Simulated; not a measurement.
## Sensitivity of the gradients in KMg3AlSi3H2O12 to the input

Cell: a computed structure from the Materials Project (it need not be an observed phase), atoms as given.

```yaml
crystal:
  lattice:
    - [5.36147, 0.00000, 0.00000]
    - [2.68014, 4.64614, 0.00000]
    - [1.00170, 1.73023, 10.38861]
  atoms:
    - { symbol: K, position: [0.99901, 0.99529, 0.97864] }
    - { symbol: Mg, position: [0.33698, 0.82768, 0.50627] }
    - { symbol: Mg, position: [0.66610, 0.16023, 0.50526] }
    - { symbol: Mg, position: [0.99780, 0.50418, 0.50568] }
    - { symbol: Al, position: [0.66583, 0.73457, 0.76830] }
    - { symbol: Si, position: [0.33356, 0.39890, 0.77262] }
    - { symbol: Si, position: [0.33168, 0.26749, 0.23460] }
    - { symbol: Si, position: [0.66453, 0.59963, 0.23483] }
    - { symbol: H, position: [0.99938, 0.09773, 0.69091] }
    - { symbol: H, position: [0.01200, 0.90288, 0.30505] }
    - { symbol: O, position: [0.66456, 0.79635, 0.59981] }
    - { symbol: O, position: [0.33506, 0.45696, 0.61232] }
    - { symbol: O, position: [0.33134, 0.21301, 0.38955] }
    - { symbol: O, position: [0.66437, 0.53953, 0.38977] }
    - { symbol: O, position: [0.01265, 0.46743, 0.82746] }
    - { symbol: O, position: [0.99794, 0.46692, 0.17572] }
    - { symbol: O, position: [0.56475, 0.05812, 0.82851] }
    - { symbol: O, position: [0.42115, 0.61037, 0.82834] }
    - { symbol: O, position: [0.48683, 0.95540, 0.17607] }
    - { symbol: O, position: [0.50893, 0.44538, 0.17438] }
    - { symbol: O, position: [0.00005, 0.13288, 0.59792] }
    - { symbol: O, position: [0.00548, 0.86906, 0.39799] }
```

Atoms are numbered from 1 in the order listed; like atoms form one site, named after its first atom.

Reference run. Computed with an electronic-structure code: DFT, PBE, plane waves and PAW, scalar-relativistic, 420 eV cutoff, Γ-centred 5×5×3 k-points, Fermi–Dirac smearing 0.02 eV.

Q: The input is changed as follows: `hamiltonian.xc`: pbe → r2scan. What happens to V_zz (10²¹ V/m²) and η?

A: 

| site | atom | V_zz reference | η reference | V_zz changed | η changed |
| --- | --- | --- | --- | --- | --- |
| K | 1 | 1.12 | 0.25 | 1.20 | 0.25 |
| Mg3 | 3 | -0.59 | 0.84 | -0.61 | 0.80 |
| Mg4 | 4 | 1.05 | 0.54 | 1.05 | 0.53 |
| Al | 5 | -0.60 | 0.01 | -0.61 | 0.00 |
| Si6 | 6 | 0.53 | 0.06 | 0.54 | 0.05 |
| Si7 | 7 | -1.98 | 0.02 | -2.02 | 0.02 |
| H9 | 9 | 4.49 | 0.00 | 4.41 | 0.00 |
| H10 | 10 | 4.58 | 0.00 | 4.51 | 0.00 |
| O11 | 11 | 2.04 | 0.04 | 1.89 | 0.04 |
| O15 | 15 | 5.93 | 0.31 | 5.80 | 0.29 |
| O17 | 17 | 5.87 | 0.30 | 5.74 | 0.29 |
| O18 | 18 | 5.88 | 0.30 | 5.75 | 0.29 |
| O21 | 21 | 13.24 | 0.01 | 13.72 | 0.01 |
| O22 | 22 | 14.28 | 0.01 | 14.82 | 0.01 |

The largest change of V_zz is on O22, from 14.28 to 14.82. In per cent, |V_zz| changes by +6 on K, +1 to +3 on Mg, +1 on Al, +1 to +2 on Si, -2 on H, -7 to +4 on O (all sites that start above 0.5). The table leaves out 8 of the 22 sites, with |V_zz| up to 9.57; their tensors move by 0.12 at most along any direction. The statements above cover all sites. The cutoff that the program takes moves with it, from 420 to 500 eV. At these positions the changed run has forces up to 0.5 eV/Å, so its atoms aren't at their own equilibrium. Its pressure is -5 GPa, against 0 GPa in the reference run. SCF iterations: 9 and 8.

Cost: of two timed runs behind this (inputs of 22 atoms), the shorter needed 48 s of wall time and the longer 79 s, on one thread of AMD EPYC 9R45 (Zen 5). Launch command: `dft run input.yaml --threads 1 --pin off --max-ram 2560MiB --backend cpu --events-out ev --progress --plain --runs-dir out`. The hosts were shared, and the program was a development build.
